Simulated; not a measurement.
# BaSr₃Ti₄O₁₂: Quadrupolar parameters

The cell is a computed structure from the Materials Project (it need not be an observed phase).

Space group P4/mmm (No. 123); a = 3.9684, c = 15.8764 Å.

```csv
site,Wyckoff,site symmetry,x,y,z
Ba,1a,4/mmm,0.0000,0.0000,0.0000
Sr2,2g,4mm,0.0000,0.0000,0.2509
Sr3,1b,4/mmm,0.0000,0.0000,0.5000
Ti5,2h,4mm,0.5000,0.5000,0.1282
Ti6,2h,4mm,0.5000,0.5000,0.3754
O9,4i,2mm.,0.0000,0.5000,0.1297
O10,4i,2mm.,0.0000,0.5000,0.3752
O13,1c,4/mmm,0.5000,0.5000,0.0000
O14,2h,4mm,0.5000,0.5000,0.2514
O15,1d,4/mmm,0.5000,0.5000,0.5000
```

One atom of each set is listed.

All values are calculated (DFT, PBE, plane waves and PAW (field gradients read without the response of the frozen cores, which leaves them typically 4 to 6 % off), scalar-relativistic, 420 eV cutoff, Γ-centred 6×6×2 k-points, Fermi–Dirac smearing 0.02 eV), not measured.

Conventions: |V_zz| ≥ |V_yy| ≥ |V_xx|, η = (V_xx − V_yy)/V_zz, C_Q = eQV_zz/h. ν_Q = 3|C_Q|/[2I(2I − 1)].

Ba-135: I = 3/2, Q = 153.0 mb; Sr-87: I = 9/2, Q = 305.0 mb; Ti-49: I = 7/2, Q = 247.0 mb; ¹⁷O: I = 5/2, Q = -25.58 mb. Quadrupole moments are those of Pyykkö's year-2017 table.

(1) What field gradients does the calculation give at each kind of site?

Answers

(1) 

| site | atoms | first shell | C_Q (MHz) | η | ν_Q (MHz) |
| --- | --- | --- | --- | --- | --- |
| Ba | 1 | 12 O at 2.81–2.86 Å | 4.09 | 0.00 | 2.05 |
| Sr2 | 2 | 12 O at 2.76–2.81 Å | -1.66 | 0.00 | 0.069 |
| Sr3 | 1 | 12 O at 2.80–2.81 Å | -0.358 | 0.00 | 0.015 |
| Ti5 | 2 | 6 O at 1.96–2.03 Å | 2.51 | 0.00 | 0.179 |
| Ti6 | 2 | 6 O at 1.97–1.98 Å | -2.58 | 0.00 | 0.184 |
| O9 | 4 | 2 Ti at 1.98 Å, angle 179°; also 2 Sr at 2.76 Å, 2 Ba at 2.86 Å | -1.28 | 0.06 | 0.193 |
| O10 | 4 | 2 Ti at 1.98 Å, angle 180°; also 4 Sr at 2.80 Å | -1.16 | 0.06 | 0.174 |
| O13 | 1 | 2 Ti at 2.03 Å, angle 180°; also 4 Ba at 2.81 Å | -1.63 | 0.00 | 0.245 |
| O14 | 2 | 2 Ti at 1.96–1.97 Å, angle 180°; also 4 Sr at 2.81 Å | -1.18 | 0.00 | 0.176 |
| O15 | 1 | 2 Ti at 1.98 Å, angle 180°; also 4 Sr at 2.81 Å | -1.03 | 0.00 | 0.155 |

An axis of threefold or higher order runs through Ba, Sr2, Sr3, Ti5, Ti6 and O13 and others, so V_zz lies along it and η is zero. At O9 and O10 V_zz points along the line of its two bonds (within 1°) in each case.

Without spin–orbit coupling (the program notes it for Ba and Sr) the gradients can shift by some per cent, and by up to a factor of two, as the program warns.

Cost: the run behind this (20 atoms in its input) took 37 s on one thread of Intel Xeon Platinum 8259CL (Skylake/Cascade Lake), with a peak memory of 0.78 GiB. Command: `dft run input.yaml --threads 1 --pin off --max-ram 3072MiB --backend cpu --events-out ev --progress --plain --runs-dir out`. The host was shared, and the program was a development build.
